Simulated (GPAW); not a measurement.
Runs of GPAW 26.7.0 on C. The structure is hexagonal, space group P6_3/mmc (No. 194). Conventional cell: a = 2.522 Å, b = 2.522 Å, c = 8.237 Å, α = 90.00°, β = 90.00°, γ = 120.00°. C (site symmetry 3m) is surrounded by 4 C at 1.54 Å. Around C (site symmetry 3m) lie 4 C at 1.54 Å. This is a hexagonal form of diamond, not graphite.

```csv
task,level,potentials or basis,cell,optimizer,fmax,max steps,band path,band points,gap on the mesh (eV),pressure (GPa),V0 of scaled cells (Å³/atom),B0 (GPa),largest force (eV/Å)
relaxation of cell and atoms,PW91,"PAW data sets generated in the run's folder for this functional, pw",relaxed,BFGS,0.05 eV/Å,60,-,-,4.59,-0.1,-,-,0.01
single point,TB-mBJ,"GPAW PAW data sets for LDA (gpaw-data 1.2.1), pw",as given,-,-,-,-,-,(a),-,-,-,-
equation of state,LDA,"PAW data sets generated in the run's folder for this functional, pw",as given,-,-,-,-,-,-,-,5.52,(b),-
band structure,RPBE,"the program's PAW data sets (release 1.2.1) made for this functional, pw",as given,-,-,-,"GMKGALHA,LM,KH",80,4.42,8.1,-,-,0.33
band structure,AM05,"PAW data sets generated in the run's folder for this functional, pw",as given,-,-,-,"GMKGALHA,LM,KH",100,4.29,-6.1,-,-,0.33
equation of state,vdW-DF-cx,"GPAW PAW data sets (gpaw-data 1.2.1), pw",as given,-,-,-,-,-,-,-,5.68,(c),-
```

Alike in all rows: no spin polarisation; k mesh 7 × 7 × 2; cutoff (eV) 800; smearing fermi-dirac 0.05 eV; the mesh is coarse, so values aren't converged.

**Question.** Estimate the missing entries.

**Answer.** (a) 5.22; (b) 468; (c) 439.

Caveats: some runs use coarse meshes; an odd mesh through Γ misses points on the zone boundary, where band edges often lie (some runs); the PAW data sets were made with another functional, which shifts forces and pressure a little (some runs); the cell was scaled at fixed shape and fractional positions, which overstates the stiffness of a crystal with free parameters, most of all of layers and chains (some runs); the real-space grid changes only in steps as the cell moves (some runs); a model potential gives levels but no total energy (some runs).

Runs at the PBE level aren't shown here.

Wall times with 8 atoms in the input: TB-mBJ single point, 75 s; RPBE band structure, 1.7 min; AM05 band structure, 1.8 min; PW91 cell relaxation, 2.1 min; LDA equation of state, 2.6 min; vdW-DF-cx equation of state, 3.6 min. They ran on one thread of various Arm Neoverse and Intel Xeon processors. Each time covers all that its run computed. The hosts were shared, so the times are rough.
